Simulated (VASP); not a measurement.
Runs of VASP 6.6.1 on Si11C12 (a cell with a defect). The cell holds a defect, 23 atoms: a = 9.245 Å, b = 6.163 Å, c = 6.163 Å, α = 60.00°, β = 60.00°, γ = 60.00°. 

```tsv
task	spin	fixed moment (μB)	cell	gap on the mesh (eV)	moment (μB)	largest force (eV/Å)
single point	collinear, ferromagnetic start	-	as given	none	1.04	1.79
relaxation of the atoms	collinear, ferromagnetic start	-	atoms relaxed	none	(a)	0.02
single point	collinear, ferromagnetic start	1	as given	-	1.00	1.79
single point	collinear, ferromagnetic start	3	as given	-	3.00	1.74
single point	off	-	as given	none	-	1.72
```

Alike in all rows: level PBEsol; potentials or basis VASP PAW PBE potentials, release 64 (Si, C); k mesh 2 × 3 × 3; cutoff (eV) 450; smearing gaussian 0.03 eV; the mesh is coarse, so values aren't converged.

Question: Estimate the missing entries.

Answer: (a) 0.74.

Caveats: all runs use coarse meshes; the cell is charged against a uniform background, so pressure and absolute levels hang on convention; the PAW data sets were made with another functional, which shifts forces and pressure a little; the total moment is fixed, so each spin has its own Fermi level (some runs).

A gap of «none» marks a metal or a gap under the smearing width.

Wall-clock times with 23 atoms in the input: PBEsol single point (4 runs), 50 s to 2.8 min each; PBEsol relaxation, 15 min. They ran on 4 MPI ranks of Intel Xeon 6975P-C (Granite Rapids). Launch command: `mpirun -np 4 vasp_std > vasp.out`. Each time covers all that its run computed. The hosts were shared, so the times are rough.
